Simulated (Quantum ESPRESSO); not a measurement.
**YZn under changes of volume**

One of the cells (22.559 Å³/atom); the others are scaled copies at fixed shape and fractional positions:

```
Y Zn
1.0
     3.56000    0.00000    0.00000
     0.00000    3.56000    0.00000
     0.00000    0.00000    3.56000
Y Zn
1 1
Direct
  0.00000 0.00000 0.00000
  0.50000 0.50000 0.50000
```

* Program: Quantum ESPRESSO 7.5
* Functional: PBE
* Potentials or basis: SSSP 1.3 efficiency PBE
* Cutoff: 748 eV
* Density cutoff: 5987 eV
* k mesh: 8 × 8 × 8
* Occupations: fermi-dirac, width 0.05 eV
* Spin: no spin polarisation

| volume (Å³/atom) | energy over the lowest point (meV/atom) | pressure (GPa) |
| --- | --- | --- |
| 21.205 | 28.73 | 5.5 |
| 21.657 | 15.26 | 3.9 |
| 22.108 | 6.25 | 2.4 |
| 22.559 | 1.29 | 1.0 |
| 23.010 | 0.00 | -0.2 |
| 23.461 | 2.03 | -1.4 |
| 23.913 | ? | ? |

Problem. What does the run at 23.913 Å³/atom give?

Solution. Energy over the lowest point 7.09 meV/atom; pressure -2.4 GPa.

Worked out: A Birch-Murnaghan fit of order 3 (a polynomial in V^(-2/3)) to the other rows has its minimum at 22.95 Å³/atom with B0 = V·E''(V) = 61 GPa and B' = 3.8. It gives 7.11 meV/atom at 23.913 Å³/atom, against the run's 7.09, and -dE/dV = -2.3 GPa, against -2.4.

Energies are extrapolated to zero smearing.

Time and hardware: 7 timed runs behind this (PBE single point; inputs of 2 atoms) took 26 to 41 s of wall time each (median 28 s), on one thread of Arm Neoverse V1. Launch command: `OMP_NUM_THREADS=1 pw.x -in pw.in > pw.out`. The hosts were shared with other jobs, which can slow a run.
